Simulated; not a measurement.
# ZnH2O2: further runs on a relaxed guess, part 3 of 3

The task, for ZnH2O2: compute bands, density of states and charges, tighten the relaxation, test it by its phonons, locate the band edges and the effective masses and see how the gap depends on the functional.

DFT PBE, scalar-relativistic, plane waves, PAW.

## 8. Band edges anywhere in the zone

File input.yaml:

```yaml
crystal:
  lattice:
    - [3.2373340503, 0.0, 0.0]
    - [-1.6186670252, 2.8036135281, 0.0]
    - [0.0, 0.0, 31.89854024]
  atoms:
    - { symbol: Zn, position: [0.0, 0.0, 0.297819271] }
    - { symbol: H, position: [0.6666666667, 0.3333333333, 0.2352726104] }
    - { symbol: H, position: [0.3333333333, 0.6666666667, 0.3603659316] }
    - { symbol: O, position: [0.3333333333, 0.6666666667, 0.3300469328] }
    - { symbol: O, position: [0.6666666667, 0.3333333333, 0.2655916092] }
basis:
  ecutwfc: 420
kpoints:
  mp_grid: { grid: [12, 12, 1] }
  band_path: { path: [VBM, CBM], npoints: 2 }
hamiltonian:
  xc: pbe
scf:
  occupations: { method: gaussian, width: 0.02 }
output:
  forces: false
  stress: false
  eigenvalues: true
checkpoint:
  read: start.run
  write: ck
  compress: false
  write_wavefunctions: false
  write_every: 100000
```

Launch:

```bash
$ dft run input.yaml --threads 1 --pin off --max-ram 2048MiB --backend cpu --events-out ev --progress --plain --runs-dir out
```

Output:

```text
Error: checkpoint.read: <dir> was produced by a different calculation or on another build or machine — 1 mismatch(es) this run refuses; fix the input where a key sets what differs; a run that converges its own density can drop the seed; a resumed run is run again into a new directory:
  1. which lattice vectors repeat differs (saved: a slab whose third vector does not repeat, current: a crystal): the saved density was converged under other Coulomb terms
```

Run time: 0.18 s. Hardware: 1 thread of Intel Xeon Platinum 8259CL at 2.50GHz (Skylake/Cascade Lake), shared host; peak memory 0.14 GiB.

start.run is the saved state of the run that this one goes on from.

The program refused the input.

## 9. Level of theory: PBEsol

File input.yaml:

```yaml
crystal:
  lattice:
    - [3.2373340503, 0.0, 0.0]
    - [-1.6186670252, 2.8036135281, 0.0]
    - [0.0, 0.0, 31.89854024]
  atoms:
    - { symbol: Zn, position: [0.0, 0.0, 0.297819271] }
    - { symbol: H, position: [0.6666666667, 0.3333333333, 0.2352726104] }
    - { symbol: H, position: [0.3333333333, 0.6666666667, 0.3603659316] }
    - { symbol: O, position: [0.3333333333, 0.6666666667, 0.3300469328] }
    - { symbol: O, position: [0.6666666667, 0.3333333333, 0.2655916092] }
  periodic: [true, true, false]
basis:
  ecutwfc: 420
kpoints:
  mp_grid: { grid: [12, 12, 1] }
  band_path:
    path:
      - [0.0, 0.0, 0.0]
      - [0.5, 0.0, 0.0]
      - [0.33333333, 0.33333333, 0.0]
      - [0.0, 0.0, 0.0]
    npoints: 14
hamiltonian:
  xc: pbesol
scf:
  occupations: { method: gaussian, width: 0.02 }
  n_extra_bands: 12
output:
  forces: true
  stress: true
  eigenvalues: true
  populations: true
  dos: { projected: true, de: 0.02, nscf_kmesh: { grid: [18, 18, 1] } }
  bader: true
  write_density: true
  write_potential: true
  elf: true
  volumetric_format: npy
```

Launch:

```bash
$ dft run input.yaml --threads 1 --pin off --max-ram 2048MiB --backend cpu --events-out ev --progress --plain --runs-dir out
```

Output:

```text
Warning: RAYON_NUM_THREADS=1 ignored (pool sized by the plan → 1); use --threads N
scf.n_extra_bands = 12 over 13 filled bands (N_el = 26.0): the run solves 25 bands
[... 5 set-up lines as earlier in the session ...]
Functional definition: PBEsol
  exchange = pbesol_x
  correlation = pbesol_c
Crystal: 5 atoms, lattice volume = 289.519 Å³
Basis set: ecut = 420 eV, 5771 PW (Γ), exchange–correlation on 48×48×432 points (8 copies of the dense FFT grid, shifted against one another)
Bands: 25, of which v1, the nominal top of the filled ones, is band 13 counted from 1 (12 counted from 0)
[... 2 set-up lines as earlier in the session ...]
k-points: 19 of 144
[... 4 set-up lines as earlier in the session ...]
PAW frozen core: Zn, regenerated for the run's functional, and the local potential with it (the file was generated under x = pbe(κ = 0.804, μ = 0.2195149727645171), c = pbe(β = 0.06672455060314922))
PAW frozen core: O, regenerated for the run's functional, and the local potential with it (the file was generated under x = pbe(κ = 0.804, μ = 0.2195149727645171), c = pbe(β = 0.06672455060314922))
[... 5 set-up lines as earlier in the session ...]
Functional: x = pbesol(κ = 0.804, μ = 0.12345679012345678), c = pbesol(β = 0.046)
SCF iter   1: F=—  HF=-4434.450565 eV  |F-HF|=—  |Δ(HF+E_count)|=         —  Δρ=4.12e-3  dr2=4.24e-2  ethr=1.77e-3  ⟨swp⟩=7.1  Hψ=2621  notcnv=0  defer=19
preconditioner: auto → Resta (q_TF=auto, 1.826 Å⁻¹)  ε∞=1.7  [insulator: Δε(μ)=2.391 eV  Ē_g=13.523 eV  σ=0.020 eV  W_gap=1.00  n_scr=18 (ndim 8)  ℏωp=11.1 eV  f_vac=0.815  D(μ)=0.00/eV (n_scr^D=0)  ε∞_Penn≈1.7  vacuum switching on, ρ_ref=1.3e-2 e/Å³]
SCF iter   2: F=—  HF=-4434.440493 eV  |F-HF|=—  |Δ(HF+E_count)|=   1.01e-2  Δρ=1.28e-3  dr2=5.81e-3  ethr=1.63e-4  ⟨swp⟩=2.3  Hψ=1015  notcnv=0  defer=84
SCF iter   3: F=—  HF=-4434.439137 eV  |F-HF|=—  |Δ(HF+E_count)|=   1.36e-3  Δρ=5.03e-4  dr2=1.03e-3  ethr=2.24e-5  ⟨swp⟩=2.3  Hψ=773  notcnv=0  defer=85
SCF iter   4: F=—  HF=-4434.439033 eV  |F-HF|=—  |Δ(HF+E_count)|=   1.04e-4  Δρ=2.21e-4  dr2=1.91e-4  ethr=3.96e-6  ⟨swp⟩=2.9  Hψ=773  notcnv=0  defer=85
SCF iter   5: F=—  HF=-4434.439027 eV  |F-HF|=—  |Δ(HF+E_count)|=   5.57e-6  Δρ=7.54e-5  dr2=1.91e-5  ethr=7.33e-7  ⟨swp⟩=2.2  Hψ=731  notcnv=0  defer=85
SCF iter   6: F=—  HF=-4434.439028 eV  |F-HF|=—  |Δ(HF+E_count)|=   2.14e-7  Δρ=2.09e-5  dr2=8.20e-7  ethr=7.35e-8  ⟨swp⟩=2.9  Hψ=962  notcnv=0  defer=85
iter 7 met the thresholds in force, and the SCF goes on: an eigenvalue changes by 16.26 meV, over its tolerance of 10.00 meV (output.eigenvalues, Limitations)
SCF iter   7: F=-4434.439029 eV  HF=-4434.439029 eV  |F-HF|=1.51e-7  |Δ(HF+E_count)|=   1.80e-6  Δρ=3.59e-6  dr2=2.39e-8  ethr=3.85e-10  ⟨swp⟩=19.9  Hψ=4263  notcnv=0
SCF iter   8: F=-4434.439029 eV  HF=-4434.439029 eV  |F-HF|=1.62e-10  |Δ(HF+E_count)|=   1.58e-7  Δρ=5.94e-7  dr2=6.38e-10  ethr=9.18e-11  ⟨swp⟩=11.4  Hψ=3302  notcnv=0
SCF 1 converged in 8 iterations: F = -4434.439029 eV  dr2 = 6.38e-10
NSCF: frozen V_eff on 43 k-points
NSCF: frozen V_eff on 37 k-points
```

It took 95 s on 1 thread of Intel Xeon Platinum 8259CL at 2.50GHz (Skylake/Cascade Lake), shared host.

The run hit its time limit, so its numbers aren't used.

## 10. What came out

What follows sums up all 3 parts.

```
                                 quantity                         value
                                      gap   2.37 eV, direct on the path
                            Bader charges  Zn +1.34, H +0.52, O -1.19 e
optical modes at Γ (without the LO field)              210 to 3751 cm⁻¹
```

In words: The gap is 2.37 eV, with the valence top at Γ and the conduction bottom at Γ on the path. Of the projected weight, the top eV of the valence band is O 2p (77 %). By Bader's charges (1.3 e at most) the bonding is polar. All optical modes at Γ are real, so no distortion that keeps the cell lowers the energy to second order; that says nothing of other wave vectors. 
